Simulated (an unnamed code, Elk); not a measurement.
## Band structure of MnIr

```xyz
2
Lattice="2.7259 0.0000 0.0000 0.0000 2.7259 0.0000 0.0000 0.0000 3.6430" Properties=species:S:1:pos:R:3 pbc="T T T"
Mn    1.3629    1.3629    1.8215
Ir    0.0000    0.0000    0.0000
```

Atoms are numbered in the order listed.

The geometry is COD entry 1537920, unchecked; take it as a test cell.

Runs of this kind can end on a higher state of the open shell or of the magnetic order, so this needn't be the ground state of the method.

No spin–orbit coupling, which matters for the heavy atoms here.

Level of theory: Elk 11.2.3 with local patches, DFT, PBE, all-electron APW+lo, Dirac cores, scalar-relativistic bands.

The runs use a Γ-centred 11×11×8 k mesh, Fermi–Dirac smearing of 0.0816 eV, R·Kmax = 8 on the mean sphere radius, lmax = 10, spin-polarised from start moments Mn1 up, ending with a cell moment of 1.57 μB; the unnamed code's LAPW agrees with Elk's plain run of this crystal in finding no gap and within 0.2 μB a magnetic atom in the moment (where the two part, Elk's levels and gaps are left out).

Points in fractions of the reciprocal vectors of this cell: Γ (0, 0, 0), X (0, 0.5, 0), M (0.5, 0.5, 0), Z (0, 0, 0.5), R (0, 0.5, 0.5), A (0.5, 0.5, 0.5). The path runs Γ–X–M–Γ–Z–R–A–Z–X. Energies are in eV from the Fermi level; (×n) counts levels within 4 meV of each other, which need not be degenerate by symmetry.

(1) Metal or insulator at this level of theory?

(2) Tabulate bands 19 to 26 of the spin-up channel, counted from the lowest band of the run, along the path.

Answers

(1) No gap opens: metallic or semimetallic.

(2) 
```csv
k (1/Å),point,band 19,band 20,band 21,band 22,band 23,band 24,band 25,band 26
0.00,Γ,-2.55,-1.80,-1.03,-0.57,0.82,1.23,1.23,3.05
0.19,,-2.48,-1.74,-1.08,-0.58,0.46,0.63,1.17,4.00
0.38,,-2.30,-1.65,-1.23,-0.61,-0.56,0.12,0.98,5.62
0.58,,-2.01,-1.70,-1.45,-1.43,-0.48,-0.30,0.68,6.94
0.77,,-2.01,-1.98,-1.64,-1.63,-1.01,0.27,0.28,5.21
0.96,,-2.37,-2.32,-1.81,-1.33,-1.18,-0.18,1.02,3.90
1.15,X,-2.58,-2.43,-1.87,-1.44,-0.77,-0.58,1.48,3.30
1.33,,-2.75,-2.74,-1.45,-1.30,-0.65,-0.33,1.54,3.31
1.51,,-3.37,-2.54,-0.93,-0.86,-0.32,0.13,1.70,3.33
1.68,,-3.16,-1.97,-0.44,-0.43,0.13,0.56,1.92,3.33
1.86,,-1.83,-1.20,-0.14,0.09,0.60,0.90,2.08,3.26
2.04,,-0.38,-0.25,0.03,0.55,1.00,1.12,2.07,3.01
2.22,,0.04,0.33,0.83,1.23,1.24,1.27,1.91,2.40
2.30,M,0.06,0.44,0.87,1.26,1.26,1.86,1.86,1.93
2.40,,0.04,0.31,0.82,1.21,1.26,1.35,1.68,2.54
2.59,,-0.61,-0.15,0.43,0.64,0.67,0.83,1.26,3.94
2.78,,-1.80,-1.02,-0.47,0.13,0.22,0.24,1.24,5.40
2.98,,-2.93,-2.00,-0.94,-0.46,-0.41,0.00,1.23,6.86
3.17,,-3.14,-2.17,-1.09,-1.03,-0.89,-0.21,1.22,8.30
3.36,,-2.31,-1.77,-1.47,-1.29,-0.65,-0.36,1.21,7.23
3.55,,-2.26,-1.57,-1.33,-0.78,-0.54,0.07,1.21,5.55
3.74,,-2.47,-1.74,-1.09,-0.58,0.41,0.62,1.22,3.99
3.93,Γ,-2.55,-1.80,-1.03,-0.57,0.82,1.23,1.23,3.05
4.11,,-2.49,-1.88,-1.00,-0.65,0.78,1.06,1.06,2.48
4.28,,-2.32,-2.09,-0.91,-0.86,0.63,0.63,0.67,1.19
4.45,,-2.03,-2.03,-1.16,-0.77,-0.22,0.05,0.05,0.53
4.62,,-1.65,-1.65,-1.49,-1.28,-0.64,-0.55,-0.55,0.37
4.80,Z,-1.82,-1.51,-1.25,-1.25,-1.03,-1.03,-0.57,0.30
4.99,,-2.02,-1.89,-1.49,-1.21,-0.75,-0.69,-0.34,0.37
5.18,,-2.31,-2.03,-1.87,-1.64,-0.23,-0.05,0.04,0.49
5.37,,-2.51,-2.23,-2.15,-1.94,0.31,0.42,0.43,0.61
5.57,,-2.52,-2.44,-2.25,-1.60,0.66,0.70,0.72,0.79
5.76,,-2.62,-2.04,-0.99,-0.86,0.54,0.75,0.92,1.04
5.95,R,-2.62,-1.99,-0.26,-0.19,0.21,0.77,0.98,1.02
6.14,,-2.52,-1.91,-0.96,-0.87,0.21,1.00,1.72,1.79
6.33,,-2.20,-1.89,-1.71,-1.55,0.20,0.93,3.11,3.15
6.53,,-2.64,-2.01,-1.66,-1.44,0.20,0.87,4.56,4.66
6.72,,-3.12,-2.33,-1.21,-1.02,0.26,1.00,6.11,6.11
6.91,,-2.83,-2.52,-1.12,-0.72,0.38,1.56,6.99,7.30
7.10,A,-2.59,-2.59,-1.12,-0.72,0.43,1.94,7.80,7.80
7.29,,-2.74,-2.63,-1.12,-0.71,0.37,1.55,6.29,7.51
7.49,,-3.10,-2.75,-1.17,-0.82,0.19,0.74,4.49,5.85
7.68,,-3.03,-2.93,-1.31,-1.18,-0.07,-0.04,3.20,4.42
7.87,,-3.49,-2.72,-1.55,-1.44,-0.57,-0.36,2.35,3.20
8.06,,-3.07,-2.65,-1.58,-1.39,-0.83,-0.64,1.68,2.12
8.25,,-2.61,-2.55,-1.28,-1.20,-0.96,-0.89,1.06,1.11
8.44,,-2.24,-2.22,-1.10,-1.05,-1.01,-0.99,0.18,0.55
8.64,,-1.88,-1.71,-1.23,-1.11,-1.02,-0.99,-0.49,0.32
8.73,Z,-1.82,-1.51,-1.25,-1.25,-1.03,-1.03,-0.57,0.30
8.82,,-1.81,-1.63,-1.37,-1.20,-0.97,-0.86,-0.54,0.32
9.00,,-1.89,-1.80,-1.78,-1.07,-0.96,-0.39,0.05,0.49
9.18,,-2.13,-1.91,-1.78,-1.08,-0.90,-0.38,0.78,1.36
9.36,,-2.33,-1.85,-1.75,-1.23,-0.67,-0.49,0.95,2.97
9.54,,-2.37,-1.88,-1.78,-1.38,-0.65,-0.31,0.88,4.66
9.72,,-2.25,-2.02,-1.95,-1.49,-0.81,0.23,0.55,5.04
9.90,,-2.28,-2.22,-2.03,-1.53,-0.91,0.07,0.88,4.04
10.08,,-2.54,-2.41,-1.89,-1.46,-0.85,-0.44,1.39,3.39
10.17,X,-2.58,-2.43,-1.87,-1.44,-0.77,-0.58,1.48,3.30
```

Wall-clock times with 2 atoms in the input: unnamed code, 4.8 min, on one thread of Arm Neoverse V1. The hosts were shared, so the times are rough. The unnamed code was a development build.
